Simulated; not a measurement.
## GaN: the change of pressure with volume scale

Free energy against uniform scaling of the volume at fixed shape and fractions; periodic cell, basis, potentials, k mesh and filling as listed. The results are calculated, by an electronic-structure code.

The cell before it is scaled or strained (space group Fm-3m, No. 225):
```
cell vectors (Å)
   0.0000     2.1352     2.1352
   2.1352     0.0000     2.1352
   2.1352     2.1352     0.0000
atoms (fractions of the cell vectors)
Ga  0.00000  0.00000  0.00000
N   0.50000  0.50000  0.50000
```

Settings of every row: functional r2SCAN; dispersion none; potentials PAW; wave cutoff 653.07 eV; density cutoff 2612.3 eV; k mesh 8x8x8; k shift 0x0x0; occupations fixed; smearing width 0 eV; spin none; SCF threshold exponent -5.

Limits: loose SCF threshold; stress loosely converged; the cell comes from a prototype or a list of computed structures and needn't be the stable phase.

```
row  volume scale  V (Å³/atom)  pressure (GPa)  energy above lowest point (meV/atom)
  1           0.9        8.761           19.14                                  33.2
  2         0.925        9.004           10.68                                  10.7
  3          0.95        9.248            3.36                                   0.2
  4         0.975        9.491               ?                                     ?
  5             1        9.735            -8.5                                   8.8
  6         1.025        9.978          -13.26                                  25.4
  7          1.05       10.221          -17.37                                  48.8
  8         1.075       10.465          -20.92                                  77.9
  9           1.1       10.708          -23.98                                 112.1
```

Question: what pressure should row 4 give?

Worked fit of pressure. Take u = (V_r/V)^(2/3) − 1 with V_r = 9.8565 Å³ an atom, which is twice the finite (Eulerian) strain; such expansions in the strain, on which the Birch-Murnaghan equation of state is built, carry the rest volume and the bulk modulus. The shown rows have u = 0.08171, 0.06216, 0.0434, 0.0083, -0.00813, -0.02392, -0.03915, -0.05374. Least squares give pressure = −10.966 + 288.9 × u + 910.7 × u² + 761 × u³ GPa; a parabola predicts inner rows, each left out in turn, worse (root mean square 0.058 against 0.014 GPa). The rows lie off it by 0.00, -0.01, 0.01, 0.00, -0.01, 0.00, 0.01, 0.00. The pressure vanishes at u = 0.0342, or V = 9.372 Å³ an atom, and there the bulk modulus at fixed shape and fractions is B = −V dP/dV = (2/3)(1 + u) dP/du = 244 GPa. The withheld row has u = 0.02551, so the fit gives −10.966 + 288.9 × (0.02551) + 910.7 × (0.02551)² + 761 × (0.02551)³ = -2.99 GPa.

The calculation gave -2.99 GPa. The fit meets it to the printed digit.

The other values of row 4: energy above lowest point 0 meV/atom.

Cost: 9 timed runs behind this (inputs of 2 atoms) needed 3.6 to 4.7 s of wall time each (median 4 s), on one thread of Intel Xeon at 2.3 GHz. The hosts were shared, and the program was a development build.
